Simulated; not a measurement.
**What moves the pressure of YS?**

```
CELL_PARAMETERS angstrom
0.00000 2.76250 2.76250
2.76250 0.00000 2.76250
2.76250 2.76250 0.00000
ATOMIC_POSITIONS crystal
Y 0.50000 0.50000 0.50000
S 0.00000 0.00000 0.00000
```

Atoms are numbered in the order listed.

The cell is the one relaxed in the Materials Project (mp-1534), not relaxed further here; entries there can be hypothetical.

Spin polarisation is left out, and whether a magnetic state lies lower isn't shown here.

Theory: DFT, LDA, all-electron LAPW, scalar-relativistic.

Numerical set-up: a Γ-centred 10×10×10 k mesh, Fermi–Dirac smearing of 0.03 eV, basis error target 0.25 meV/atom, no spin polarisation.

In this reference run the pressure is -5.7 GPa (positive in compression). Each change below is made alone, on the same k mesh, with fractional coordinates held unless an atom is moved; x, y and z are the Cartesian axes.

Question: One change shifts the pressure by +2.3 GPa. Which?
A. spin-orbit coupling on
B. no relativity
C. volume scaled by 1.025
D. functional pbe
E. functional pbesol

Answer: E. The others give: spin-orbit coupling on, 0.0 GPa; functional pbe, +6.0 GPa; volume scaled by 1.025, -2.0 GPa; no relativity, +0.4 GPa.

Time and hardware: 6 timed runs behind this (inputs of 2 atoms) needed 10 to 80 s of wall time each (median 12 s), on one thread (processor not recorded). The program was a development build.
